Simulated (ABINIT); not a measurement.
A run of ABINIT 10.8.3 (patched build) is set up as follows.

The input run.abi:

```
# Pseudopotentials
pp_dirpath "./"
pseudos "Zr.upf, N.upf, C.upf"

# Structure
acell 3*1.0 Angstrom
rprim
     1.6449827980     0.9497312612     5.3726182906
    -1.6449827980     0.9497312612     5.3726182906
     0.0000000000    -1.8994625224     5.3726182906
ntypat 3
znucl 40 7 6
natom 4
typat 1 1 2 3
xred
     0.2688610000     0.2418570000     0.2483910000
     0.7384120000     0.7651300000     0.7474790000
     0.4985140000     0.5107890000     0.4936550000
     0.0035350000    -0.0054750000     0.0103570000
chkprim 0
chksymtnons 0
tolsym 1.0e-6

# Plane-wave basis
ecut 42.0

# k points
kptopt 1
ngkpt 9 9 9
nshiftk 1
shiftk 0.0 0.0 0.0

# Exchange and correlation
ixc -116133

# Bands and occupations
nband 21
occopt 3
tsmear 0.05 eV

# SCF cycle
nstep 100
tolvrs 1.0e-10

# Output
iomode 3
prtwf 0
prtden 0
prteig 0
prtebands 0
enunit 1
```

Potentials or basis: PseudoDojo NC SR PBEsol v0.4.1 standard.

The run is started by

```console
$ mpirun --bind-to none -np 4 abinit run.abi > log 2>&1
```

Problem. What does it give for the band gap on the k mesh?

Solution. None (metal or under the smearing width).

Problem. What does it give for the pressure?

Solution. -5.2 GPa.

Stress tensor (GPa, compression positive):
```
-5.43  0.69  1.28
 0.69 -5.57  0.06
 1.28  0.06 -4.52
```

Time and hardware: the PBEsol single point behind this (4 atoms in its input) took 10 min (wall time) on 4 MPI ranks of Arm Neoverse V2. The host was shared, so the time is rough.
